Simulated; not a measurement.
# Ni3Se2: frozen-core PAW against all-electron methods

```
Ni Se
1.0
     3.00733    1.73628    2.42852
    -3.00733    1.73628    2.42852
     0.00000   -3.47256    2.42852
Ni Se
3 2
Direct
  0.00000 0.25000 0.75000
  0.75000 0.00000 0.25000
  0.25000 0.75000 0.00000
  0.26000 0.26000 0.26000
  0.74000 0.74000 0.74000
```

Atom numbers follow the list: Ni1, Ni2, Ni3, Se4, Se5.

The cell is COD entry 9009243, as deposited and not checked against the literature; nothing was relaxed.

Levels of theory: DFT, PBE, PAW with the program's default frozen-core files, scalar-relativistic; DFT, PBE, all-electron PAW with datasets made for the crystal, scalar-relativistic; DFT, PBE, all-electron LAPW, scalar-relativistic.

For PAW: a Γ-centred 7×7×7 k mesh, Fermi–Dirac smearing of 0.05 eV, cutoff 420 eV, spin-polarised from start moments Ni1 1.5, Ni2 1.5, Ni3 1.5 μB (the moments died away, and the run ended non-magnetic). The crystal-made all-electron datasets (AE datasets) take a cutoff of 400 eV at this cell. LAPW targets a basis error of 0.5 meV/atom. The runs share mesh, smearing and spin set-up. Plane-wave (PAW) pressures include the program's estimate of the Pulay term.

Stress and pressure are positive in compression.

Levels count from the Fermi level.

| quantity | PAW | AE datasets | LAPW |
| --- | --- | --- | --- |
| pressure (GPa) | 0.08 | 0.11 | 0.11 |
| stress xx (GPa) | 0.69 | 0.72 | 0.72 |
| stress zz (GPa) | -1.13 | -1.13 | -1.13 |
| force on Ni1, y (eV/Å) | -0.214 | -0.216 | -0.216 |
| force on Se4, z (eV/Å) | -0.260 | -0.260 | -0.260 |
| highest filled level at P2 (eV) | -0.441 | -0.444 | -0.444 |
| lowest empty level at P2 (eV) | 6.773 | 6.771 | 6.771 |
| highest filled level at F (eV) | -0.356 | -0.355 | -0.355 |
| lowest empty level at F (eV) | 0.479 | 0.479 | 0.479 |
| highest filled level at P0 (eV) | -0.441 | -0.444 | -0.444 |
| lowest empty level at P0 (eV) | 6.773 | 6.771 | 6.771 |

PAW's pressure differs from the LAPW value by -0.02 GPa.

Run times: 3 timed runs behind this (inputs of 5 atoms) needed 44 s to 2.8 min of wall time each, on 2 threads (processor not recorded). The program was a development build.
